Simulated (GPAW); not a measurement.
Runs of GPAW 26.7.0 on TiSi. Symmetry: Amm2, No. 38, orthorhombic system. The conventional cell has a = 3.799 Å, b = 3.613 Å, c = 4.279 Å, α = 90.00°, β = 90.00°, γ = 90.00°. Ti (site symmetry mm2) has 8 Si at 2.62 to 2.90 Å and 4 Ti at 2.80 Å as nearest neighbours. Around Si (site symmetry mm2) lie 8 Ti at 2.62 to 2.90 Å and 4 Si at 2.80 Å. The cell comes from a database or a generator and needn't be the stable form of this composition.

```tsv
task	level	potentials or basis	k mesh	cutoff (eV)	maxiter	band path	band points	convergence	gap on the mesh (eV)	pressure (GPa)	largest force (eV/Å)
band structure	LDA	the program's PAW data sets (release 1.2.1) made for this functional, pw	6 × 8 × 8	600	150	GXSRAZGYX1A1TY,ZT	60	-	-	(b)	0.02
single point	PBEsol	PAW data sets generated in the run's folder for this functional, pw	7 × 10 × 10	600	150	-	-	-	none	-4.3	0.04
band structure	PBEsol	PAW data sets generated in the run's folder for this functional, pw	6 × 8 × 8	600	150	GXSRAZGYX1A1TY,ZT	60	-	-	(a)	0.03
single point	r2SCAN	GPAW PAW data sets (gpaw-data 1.2.1), pw	8 × 8 × 6	500	120	-	-	default	none	-1.3	0.04
```

Alike in all rows: no spin polarisation; cell as given; smearing fermi-dirac 0.05 eV.

Question: Fill in the values left out.

Answer: (a) -4.1; (b) -7.6.

Caveats: the cutoff is short for stress and forces, so pressures can be off by a GPa or more (some runs); the PAW data sets were made with another functional, which shifts forces and pressure a little (some runs).

A k mesh can miss the band edges.

A gap of «none» marks a metal or a gap under the smearing width.

Not every run made on this cell is shown here.

Wall times with 2 atoms in the input: LDA band structure, 28 s; PBEsol band structure, 29 s; PBEsol single point, 30 s; r2SCAN single point, 79 s. They ran on one thread of AMD EPYC 7R43 (Zen 3) or Arm Neoverse V2. The times give a sense of scale, and aren't a controlled comparison. The hosts were shared, so the times are rough.
